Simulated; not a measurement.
The system is TiCo3.

```
CELL_PARAMETERS angstrom
3.57100 0.00000 0.00000
0.00000 3.57100 0.00000
0.00000 0.00000 3.57100
ATOMIC_POSITIONS crystal
Co 0.50000 0.50000 0.00000
Co 0.50000 0.00000 0.50000
Co 0.00000 0.50000 0.50000
Ti 0.00000 0.00000 0.00000
```

Alike in all runs: program unnamed; functional PBE; potentials or basis built-in PAW; cutoff 420 eV (not typed: the program's choice for these potentials); k mesh 6 × 6 × 6; occupations fermi-dirac, width 0.05 eV.

Starts and where they ended:

```tsv
start	free energy over the lowest (meV/atom)	net moment (μB)	site or absolute moments (μB)	gap
collinear spin, ferromagnetic start of up to 0.51 μB; fixed moment 1.8	6.7	1.80	Co +0.72; Ti -0.23	-
collinear spin, ferromagnetic start of up to 4 μB; fixed moment 14	4184.3	14.00	Co +3.20; Ti +2.35	-
collinear spin, program default start; fixed moment 0	11.3	0.00	-	-
collinear spin, ferromagnetic start of up to 2.51 μB; fixed moment 8.8	1160.4	8.80	Co +2.33; Ti +1.11	-
collinear spin, ferromagnetic start of up to 3 μB; fixed moment 10.5	1757.1	10.50	Co +2.62; Ti +1.56	-
collinear spin, ferromagnetic start of up to 2 μB; fixed moment 7	725.0	7.00	Co +2.01; Ti +0.56	-
non-collinear spin, random start of up to 0.83 μB	0.0	2.64	absolute 3.80	none (metal or under the smearing width)
collinear spin, ferromagnetic start of up to 1 μB; fixed moment 3.5	95.8	3.50	Co +1.27; Ti -0.22	-
collinear spin, ferromagnetic start of up to 1.49 μB; fixed moment 5.2	381.3	5.20	Co +1.65; Ti +0.11	-
```

Runs with fixed or held moments lie higher by the price of the constraint. A still lower state may exist.

Caveats: the total moment is fixed, so each spin has its own Fermi level (some runs); the starting moments weren't kept (some runs).

Time and hardware: 9 timed runs behind this (PBE single point; inputs of 4 atoms) took 1.8 to 88 s of wall time each (median 3 s), on 2 threads of Arm Neoverse V2. Launch command: `dft run input.yaml --threads 2 --pin off --max-ram 5632MiB --backend cpu --events-out ev --progress --plain --runs-dir out`. The hosts were shared, and the program was a development build.
